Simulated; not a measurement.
This session for a calculation of the elastic constants of HfCdO3, space group Pm-3m with the program through its Python package holds a mistake.

`hfcdo3.xyz`
```text
5
Lattice="4.098109 0.0 0.0 0.0 4.098109 0.0 0.0 0.0 4.098109" Properties=species:S:1:pos:R:3 pbc="T T T"
Hf    2.04905450    2.04905450    2.04905450
Cd    0.00000000    0.00000000    0.00000000
O     2.04905450    2.04905450    0.00000000
O     2.04905450    0.00000000    2.04905450
O     0.00000000    2.04905450    2.04905450
```

Notebook, run cell by cell (the value of a cell's last expression is shown):

In [1]:
```python
import dft as az
import numpy as np
```

In [2]:
```python
SETTINGS = {
    "scf_tol": 1e-06,
    "ecut": 530,
    "smearing": "fixed",
    "functional": "pbesol",
    "kmesh": (6, 6, 6),
}
```

In [3]:
```python
crystal = az.Crystal.from_extxyz("hfcdo3.xyz")
```

In [4]:
```python
calc = (
    crystal.calculation()
    .scf(tolerance=SETTINGS["scf_tol"], lower_state_search="light")
    .accuracy("medium")
    .basis(SETTINGS["ecut"])
    .pseudopotentials("paw")
    .occupations(SETTINGS["smearing"])
    .functional(SETTINGS["functional"])
    .kpoints(*SETTINGS["kmesh"])
)
out = calc.elastic("relaxed_ion", amplitude=0.01).run(threads=1)
elastic = out.elastic
```
```text
DeckWarning: elastic: scf.convergence.dr2_threshold = 1e-6 eV (typed) is looser than the 1.6e-9 eV advised at elastic.amplitude = 1e-2. Elastic constants divide stress differences by the amplitude, so a small SCF error in a stress becomes a large one in a constant, unseen in the output: at amplitude 2e-3 the clamped-ion constants of small cells erred by tens of per cent at 1e-7 eV and about one at 1e-10. Remove the key (the batch's default is 1e-13 eV) or set it to 1.6e-9 eV or tighter
DeckWarning: scf.convergence.dr2_threshold = 1e-6 eV is looser than this run's default, which is 1e-7 eV or tighter. The error in the forces grows as the threshold's square root, so leave the key out unless less accurate forces are enough
RunWarning: iter 1: σ=0 fill of 32 bands saw a band overlap (occupied 11.3289 eV > unoccupied 10.9399 eV) — on an unconverged iterate often a transient of an unconverged empty band; one that stands at the close is told there (band_overlap_at_count); if the run fails to converge, the spectrum is likely genuinely metallic at σ=0 — use a smearing of finite width or the tetrahedron method (which not every kind of run takes: see the entry of scf.occupations.method in the input reference), with at least one empty band (raise scf.n_extra_bands, or leave it out; where the count is already the smallest k-point's plane-wave count, raise basis.ecutwfc first)
RunWarning: a fill by count may have filled part of one level: at k-index 0 the highest filled band, 10.811793 eV, and the lowest empty band, 10.811793 eV, stand 1.066e-14 eV apart, within the solve's uncertainty, 1.000e-3 eV. If they are one level, whatever splits it, however little, can move the result. A smearing (`scf.occupations.method` with a `width`) well over the split that the run's distortions make, where the deck can take one, can fill the level evenly. On an open shell (a free atom, a radical) an even fill, a smearing's or one that the run's symmetry operations hold, can lie tenths of an eV above a state that splits the level, and an energy difference taken against it is then off by as much. To look for that state on an open shell, re-run with `crystal.symmetry.detect: false`, without `crystal.symmetry.time_reversal: true` (on a non-collinear deck from a starting moment too), where the deck allows it, and compare the energies; that run can end on one of several states, or fail to converge. If the gap is true, a tighter SCF threshold (`scf.convergence.dr2_threshold`, or `saddle.dr2_threshold`, `phonons.dr2_threshold` by `fd` or `hamiltonian.hubbard.lr.dr2_threshold` [...]
RunWarning: the bands overlap at the fill by count (32 filled at each k-point of a channel): the highest filled level, 11.165282 eV at k-index 9, stands 0.3535 eV over the lowest empty one, 10.811793 eV at k-index 0, so that a fill of the lowest levels lies lower and no gap is reported. A metal, or a carrier in a host's bands, wants a smearing of finite width or the tetrahedron method (`scf.occupations.method`). A defect's level that its images broaden is meant whole, and this fill is then the right one; a shifted mesh or single k-points narrow the overlap
Traceback (most recent call last):
  File "<cell 4>", line 11, in <module>
    out = calc.elastic("relaxed_ion", amplitude=0.01).run(threads=1)
  ...
dft.NonConvergedError: elastic constants: refused after the reference cell's SCF. The lowest 32 bands at every k-point are filled, with no smearing (scf.occupations.method: fixed, or a scf.occupations.width too small to smear). At k = (0.000000, 0.000000, 0.000000) (k-index 0) the highest filled band, 10.811793 eV, and the lowest empty band, 10.811793 eV, cannot be told apart: 1.066e-14 eV apart, within the solve's uncertainty, 1.000e-3 eV. If they are one level, only part of it is filled; where a distorted cell splits that level, the result keeps changing however small elastic.amplitude is made. If the two levels are distinct, lower that uncertainty (tighten scf.convergence.dr2_threshold (unset: the batch's own, tighter default); where that does not lower it, raise scf.n_extra_bands). Otherwise set scf.occupations.method: fermi_dirac with scf.occupations.width left out (that changes the method: the result is a smeared one, and can differ much where the gap is narrow; this check is not made under a smearing, and the result can still depend on the amplitude or on the k-point mesh: how to check it, for each kind of run, stands in the Limitations named next). See [...]
```

What is wrong, and how is it mended?

The fault: fixed occupations, though the bands overlap at this level of theory. The change:

```diff
--- before
+++ after
@@
     "ecut": 530,
-    "smearing": "fixed",
+    "smearing": "fermi_dirac",
+    "width_ev": 0.05,
     "functional": "pbesol",
@@
     .pseudopotentials("paw")
-    .occupations(SETTINGS["smearing"])
+    .occupations(SETTINGS["smearing"], width=SETTINGS["width_ev"])
     .functional(SETTINGS["functional"])
```

Run as a notebook:

(earlier cells as before)

**Cell 2**
```python
SETTINGS = {
    "scf_tol": 1e-06,
    "ecut": 530,
    "smearing": "fermi_dirac",
    "width_ev": 0.05,
    "functional": "pbesol",
    "kmesh": (6, 6, 6),
}
```

**Cell 3**
```python
crystal = az.Crystal.from_extxyz("hfcdo3.xyz")
```

**Cell 4**
```python
calc = (
    crystal.calculation()
    .scf(tolerance=SETTINGS["scf_tol"], lower_state_search="light")
    .accuracy("medium")
    .basis(SETTINGS["ecut"])
    .pseudopotentials("paw")
    .occupations(SETTINGS["smearing"], width=SETTINGS["width_ev"])
    .functional(SETTINGS["functional"])
    .kpoints(*SETTINGS["kmesh"])
)
out = calc.elastic("relaxed_ion", amplitude=0.01).run(threads=1)
elastic = out.elastic
```
Output:
```text
DeckWarning: elastic: scf.convergence.dr2_threshold = 1e-6 eV (typed) is looser than the 1.6e-9 eV advised at elastic.amplitude = 1e-2. Elastic constants divide stress differences by the amplitude, so a small SCF error in a stress becomes a large one in a [...]
DeckWarning: scf.convergence.dr2_threshold = 1e-6 eV is looser than this run's default, which is 1e-7 eV or tighter. The error in the forces grows as the threshold's square root, so leave the key out unless less accurate forces are enough
```

**Cell 5**
```python
print("C_ij (GPa), Voigt order xx yy zz yz xz xy")
for row in elastic.c_gpa:
    print(" ".join(f"{value:8.1f}" for value in row))
print("smallest eigenvalue of C:", round(elastic.stability.min_eigenvalue_gpa, 1), "GPa; stable:", elastic.stability.stable)
# averaged moduli need a positive definite tensor
if elastic.stability.min_eigenvalue_gpa > 0:
    m = elastic.moduli
    anisotropy = 5 * m.g_voigt_gpa / m.g_reuss_gpa + m.k_voigt_gpa / m.k_reuss_gpa - 6
    print(f"Voigt K {m.k_voigt_gpa:.1f} G {m.g_voigt_gpa:.1f}; Reuss K {m.k_reuss_gpa:.1f} G {m.g_reuss_gpa:.1f}; universal anisotropy index {anisotropy:.3f}")
    S = np.linalg.inv(elastic.c_gpa)
    print("Young modulus along x, y, z (GPa):", np.round(1 / np.diag(S)[:3], 1))
    print("linear compressibility along x, y, z (1/TPa):", np.round(1000 * S[:3, :3].sum(axis=1), 2))
```
Output:
```text
C_ij (GPa), Voigt order xx yy zz yz xz xy
   316.8     79.3     79.3     -0.0     -0.0     -0.0
    79.3    316.8     79.3     -0.0     -0.0     -0.0
    79.3     79.3    316.8     -0.0     -0.0     -0.0
     0.0     -0.0     -0.0     43.7      0.0      0.0
    -0.0     -0.0      0.0     -0.0     43.7     -0.0
     0.0     -0.0      0.0      0.0      0.0     43.7
smallest eigenvalue of C: 43.7 GPa; stable: True
Voigt K 158.4 G 73.8; Reuss K 158.4 G 58.5; universal anisotropy index 1.300
Young modulus along x, y, z (GPa): [285.1 285.1 285.1]
linear compressibility along x, y, z (1/TPa): [2.1 2.1 2.1]
```

Reading the output:
- The settings weren't tested for convergence.
- The run is spin-unpolarised.
- The mesh is modest for a metal, so energies can be off by several to tens of meV an atom and pressures by half a GPa or more; differences at equal mesh fare better.
- A positive definite tensor excludes instabilities under uniform strain alone; phonons elsewhere in the zone can still be imaginary.
- The cell stands under -4.0 GPa at these settings.
- Spin-orbit coupling, which matters for elements this heavy, is left out.
- The structure comes from a database of computed cells and needn't be a stable or known phase.
- Warnings are shown shortened and without file and line.
- The constants belong to the cell that was strained; where it wasn't relaxed first it may be under stress.
- It ran for 48 s on 1 thread of Arm Neoverse V2, on a shared host, peak memory 0.56 GiB.

(A comment or docstring line of the script was reworded after the run, the code is as it ran; lines on the test bed's own set-up are left out of the output.)
